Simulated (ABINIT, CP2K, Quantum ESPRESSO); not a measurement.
MnI2: programs and potentials compared

```
I Mn
1.0
     4.16000    0.00000    0.00000
    -2.08000    3.60267    0.00000
     0.00000    0.00000    6.82000
I Mn
2 1
Direct
  0.66667 0.33333 0.75000
  0.33333 0.66667 0.25000
  0.00000 0.00000 0.00000
```

Alike in all runs: task band structure; functional LDA; k mesh 7 × 7 × 4; occupations fermi-dirac, width 0.05 eV; collinear spin, ferromagnetic start; no spin-orbit coupling. LDA stands for any of its common fits. Pressure is positive in compression and, in plane waves, holds the error of the finite cutoff.

```csv
program and potentials,plane-wave cutoff (eV),notes,pressure (GPa),net moment per atom (μB),largest force (eV/Å)
"ABINIT, JTH PAW LDA v2.0",707,-,?,?,?
"Quantum ESPRESSO, GBRV 1.5 LDA",612,-,-4.04,1.67,0.656
"CP2K, GTH_POTENTIALS I GTH-PADE-q7, Mn GTH-PADE-q15; TZVP-MOLOPT-PBE-GTH, TZVP-MOLOPT-SR-GTH basis",-,atomic basis,-3.42,1.67,0.601
```

**Question.** Estimate from the other rows what the run with ABINIT, JTH PAW LDA v2.0 gave.

**Answer.** Pressure -3.83 GPa; net moment per atom 1.67 μB; largest force 0.636 eV/Å. The other rows, which needn't bracket it: pressure -4.04 to -3.42; net moment per atom 1.67; largest force 0.601 to 0.656.

Wall-clock times with 3 atoms in the input: LDA band structure in Quantum ESPRESSO, 3.5 min on 2 MPI ranks of Arm Neoverse V1. The hosts were shared, so the times are rough. The version of Quantum ESPRESSO was 7.5.
